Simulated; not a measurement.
NaHF$_{2}$ (R-3m), a sublattice moved along a line

These are results of an electronic-structure code, DFT r2SCAN, scalar-relativistic, plane waves, PAW, not measurements. The runs took a 500 eV cutoff, a Γ-centred 12×12×12 mesh and Gaussian smearing (0.05 eV). No spin polarisation. Energies are free energies at this smearing, counted from the undisturbed cell; pressure is positive in compression.

The undisturbed cell (as given, not relaxed at this level; it stands at -5.3 GPa, and it needn't be the usual structure):

```
CELL_PARAMETERS angstrom
1.72845 0.99792 4.63887
-1.72845 0.99792 4.63887
0.00000 -1.99584 4.63887
ATOMIC_POSITIONS crystal
Na 0.00000 0.00000 0.00000
H 0.50000 0.50000 0.50000
F 0.41000 0.41000 0.41000
F 0.59000 0.59000 0.59000
```

Every Na atom is moved by x along the Cartesian unit vector (0.707, 0.707, 0.000); the cell and all other atoms stay fixed.

| x (Å) | ΔE (meV/cell) |
| --- | --- |
| -0.5000 | 585.2 |
| -0.2500 | 125.4 |
| 0.0000 | 0.0 |
| 0.3750 | 301.6 |

Task: Predict the gap on the mesh (eV) at each point.

Result:
| x (Å) | gap on the mesh (eV) |
| --- | --- |
| -0.5000 | 7.41 |
| -0.2500 | 7.40 |
| 0.0000 | 7.40 |
| 0.3750 | 7.41 |

Cost: 4 runs of about 7.3 core-minutes in all, on Arm Neoverse V1 (shared hosts).